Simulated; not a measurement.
Crystal: Ge.

```xyz
2
Lattice="-2.5745 2.5745 1.3974 2.5745 -2.5745 1.3974 2.5745 2.5745 -1.3974" Properties=species:S:1:pos:R:3 pbc="T T T"
Ge    0.0000    0.0000    1.3974
Ge    2.5745    0.0000    0.6987
```

This isn't the form of Ge at room conditions, which is diamond.

Base run:

* Program: an electronic-structure code
* Functional: r2SCAN
* Potentials or basis: all-electron LAPW, scalar-relativistic
* Cutoff: 254 eV (chosen from the basis error)
* Basis error allowed: 0.001 eV/atom
* k mesh: 11 × 11 × 11
* Occupations: fermi-dirac, width 0.05 eV
* Spin: no spin polarisation

Its results: pressure 0.6 GPa.

Task: The run is repeated on the same cell with these changes: functional from r2SCAN to LDA. What comes out?

Result: Pressure -2.4 GPa.

Of two timed runs behind this (inputs of 2 atoms), the shorter needed 36 s of wall time and the longer 38 s, on one thread of Arm Neoverse V1. The hosts were shared with other jobs. The program was a development build.
